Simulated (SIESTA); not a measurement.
## VO2 under changes of volume

One of the cells (12.979 Å³/atom); the others are scaled copies at fixed shape and fractional positions:

```xyz
12
Lattice="2.9330 0.0000 0.0000 1.1360 7.2714 0.0000 1.2853 -0.0014 7.3029" Properties=species:S:1:pos:R:3 pbc="T T T"
V     2.5254    5.9537    3.5158
V     4.0661    3.7692    5.9845
V     1.2882    3.5008    1.3184
V     2.8289    1.3164    3.7871
O     2.5666    4.6100    6.9098
O     3.9624    6.8791    2.6753
O     2.7877    2.6600    0.3931
O     1.3919    0.3909    4.6276
O     1.2069    2.1534    2.7788
O     2.6041    4.5153    2.1449
O     2.7503    2.7547    5.1580
O     4.1474    5.1166    4.5241
```

The cell comes from a database or a generator and needn't be the stable form of this composition.

```yaml
Program: SIESTA 5.4.2
Functional: PBE
Potentials_or_basis: PseudoDojo 0.4 standard (PBE files)
Basis: SZ (energy shift 0.02 Ry)
Grid_cutoff: 800 Ry
Energy_shift: 0.02 Ry
k_mesh: 6 × 3 × 3
Occupations: fermi-dirac, width 0.05 eV
Spin: collinear spin, ferromagnetic start
Starting_moments: "[2.0, 2.0, 2.0, 2.0, 0.0, 0.0, 0.0, 0.0, 0.0, 0.0, 0.0, 0.0] μB"
```

```tsv
volume (Å³/atom)	energy over the lowest point (meV/atom)	pressure (GPa)	largest force (eV/Å)
12.200	0.00	-18.2	1.721
12.460	32.60	-21.9	2.001
12.719	70.74	-25.1	2.273
12.979	113.76	-27.9	2.521
13.239	161.00	-30.3	2.753
13.498	211.90	-32.4	2.966
13.758	?	?	?
```

Problem. What does the run at 13.758 Å³/atom give?

Solution. Energy over the lowest point 266.02 meV/atom; pressure -34.3 GPa; largest force 3.164 eV/Å.

Worked out: A Birch-Murnaghan fit of order 3 (a polynomial in V^(-2/3)) to the other rows has no minimum within the range. It gives 266.17 meV/atom at 13.758 Å³/atom, against the run's 266.02, and -dE/dV = -34.4 GPa, against -34.3.

Energies are extrapolated to zero smearing.

Caveats: some runs use coarse meshes; the basis has no polarisation orbitals; the basis of atomic orbitals isn't converged, which shifts pressures, moduli and gaps; forces of over 1 eV/Å show positions far from the minimum, so gaps and moduli don't describe the material at rest; the cell as given lies far from equilibrium (some runs).

Timing: 7 timed runs behind this (PBE single point; inputs of 12 atoms) took 45 to 50 s of wall time each (median 47 s), on one thread of Arm Neoverse V1. Launch command of the longest: `siesta VO2.fdf > VO2.out 2>&1`. The hosts were shared, so the times are rough.
